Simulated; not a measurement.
ZnCl2 (started from an entry of an open crystallographic database) was relaxed with 3 functionals, cell and atoms free, the symmetry of the start kept (meshes: PBE-D3(BJ) 8×8×8, r2SCAN+rVV10 8×8×8, PBE-D4 8×8×8). Calculated for a static, non-magnetic cell.

The PBE-D4 result:
```
Zn Cl
1.0
     1.78021    1.02781    5.87471
    -1.78021    1.02781    5.87471
     0.00000   -2.05561    5.87471
Zn Cl
1 2
Cartesian
  0.0000 0.0000 0.0000
  0.0000 0.0000 4.5046
  0.0000 0.0000 13.1195
```

Space group R-3m (No. 166), trigonal; a = 3.560 Å, c = 17.624 Å in the conventional setting, 21.50 Å³ an atom. Around Zn lie 6 Cl at 2.47 Å; around Cl lie 3 Zn at 2.47 Å.

**Question.** Order the functionals by the relaxed volume, smallest first.
A. r2SCAN+rVV10
B. PBE-D4
C. PBE-D3(BJ)

**Answer.** A (20.95 Å³/atom), C (21.38 Å³/atom), B (21.50 Å³/atom).

**Question.** How does the cell change with r2SCAN+rVV10?

**Answer.** a = 3.535 Å, c = 17.427 Å; the volume differs by -2.5 % from PBE-D4's. Around Zn lie 6 Cl at 2.45 Å; around Cl lie 3 Zn at 2.45 Å.

**Question.** What lattice does PBE-D3(BJ) give?

**Answer.** a = 3.557 Å, c = 17.561 Å; the volume differs by -0.5 % from PBE-D4's. Zn has 6 Cl at 2.47 Å; Cl has 3 Zn at 2.47 Å.

Wall times with 3 atoms in the input: PBE band structure, 3.6 s; PBE-D4 relaxation, 9.7 s; PBE-D3(BJ) relaxation, 17 s; r2SCAN+rVV10 relaxation, 37 s. They ran on 2 threads (processor not recorded). The times give a sense of scale, and aren't a controlled comparison. The program was a development build.
